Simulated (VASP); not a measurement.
Values are calculated unless marked as measured or tabulated.
# Band structure: plain input against converged settings

Plain means here: the program's defaults. The error is the difference from a run with the tightest settings of the same material.

| Material | Functional | Tolerance | Band energies at the path's corners: error (eV) | Worst error over its tolerance |
|---|---|---|---|---|
| Cd (P6_3/mmc) | RPBE | band energies at the path's corners within 0.1 eV | 0.67 | 6.7 |
| Pb (Im-3m) | RPBE | band energies at the path's corners within 0.1 eV | 0.18 | 1.8 |
| V (Im-3m) | LDA | band energies at the path's corners within 0.1 eV | 0.22 | 2.2 |
| Ta (Im-3m) | RPBE | band energies at the path's corners within 0.02 eV | 0.074 | 3.7 |
| Ti (P6_3/mmc) | PBE | band energies at the path's corners within 0.1 eV | 0.02 | 0.2 |
| Bi (R-3m) | PBEsol | band energies at the path's corners within 0.1 eV | 0.04 | 0.39 |
| Ir (Fm-3m) | PBEsol | band energies at the path's corners within 0.1 eV | 0.43 | 4.3 |
| Ca (Fm-3m) | PBEsol | band energies at the path's corners within 0.02 eV | 0.266 | 13 |
| Nb (Im-3m) | r2SCAN | band energies at the path's corners within 0.1 eV | 0.09 | 0.85 |
| Pt₃Ti (Pm-3m) | LDA | band energies at the path's corners within 0.1 eV | 0.03 | 0.28 |

6 of the 10 plain inputs miss the tolerance; the largest miss is Ca (Fm-3m), at 13 times it.

Timing: 10 timed runs behind this needed 4.5 to 99 min of wall time each (median 8.7 min), on 1 to 8 MPI ranks of various AMD EPYC and Intel Xeon processors. Among them: PBEsol relaxation (2 runs), 4.7 to 6.8 min each on one MPI rank; r2SCAN relaxation, 99 min on one MPI rank. Launch command of the longest: `mpirun -np 1 vasp_std > vasp.out`. Each time covers all that its run computed. The hosts were shared with other jobs, which can slow a run.
